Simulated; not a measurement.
## Two states of Mn₂V₂O₇

```
CELL_PARAMETERS angstrom
3.33470 4.32732 0.00000
3.33470 -4.32732 0.00000
1.15910 0.00000 -4.79113
ATOMIC_POSITIONS crystal
Mn 0.31100 0.68900 0.50000
Mn 0.68900 0.31100 0.50000
V 0.23900 0.23900 0.09700
V 0.76100 0.76100 0.90300
O 0.00000 0.00000 0.00000
O 0.41000 0.41000 0.78100
O 0.59000 0.59000 0.21900
O 0.39200 0.07000 0.28600
O 0.93000 0.60800 0.71400
O 0.60800 0.93000 0.71400
O 0.07000 0.39200 0.28600
```

Level: PBE, with U = 2.84 eV and J = 0.7 eV on Mn d, U = 7.0 eV and J = 0.83 eV on V d (all-electron-ortho-atomic projectors); 420 eV; 4×4×4 Γ-centred mesh; cold occupations (width 0.1225 eV); the program, fixed geometry.

State A: Mn1 up, Mn2 up (collinear spin). State B: Mn1 up, Mn2 down (collinear spin).

Problem. Which state is lower, and how do they differ?

Solution. State A is lower by 6.9 meV an atom at zero smearing.

```csv
state,free energy (meV/atom),largest moment in a small sphere (μB),net moment (μB/cell),gap on mesh (eV),pressure (GPa),largest force (eV/Å)
A,0.0,4.06,10.00,1.03,10.2,2.05
B,6.9,4.08,0.00,1.99,10.1,1.74
```

Origin: a database entry at a rescaled volume. Caveats: forces this large suggest misplaced atoms in the database entry; atoms or cell far from equilibrium.

Of two timed runs behind this (inputs of 11 atoms), the shorter took 1.8 min of wall time and the longer 2.7 min, on 2 threads (processor not recorded). The program was a development build.
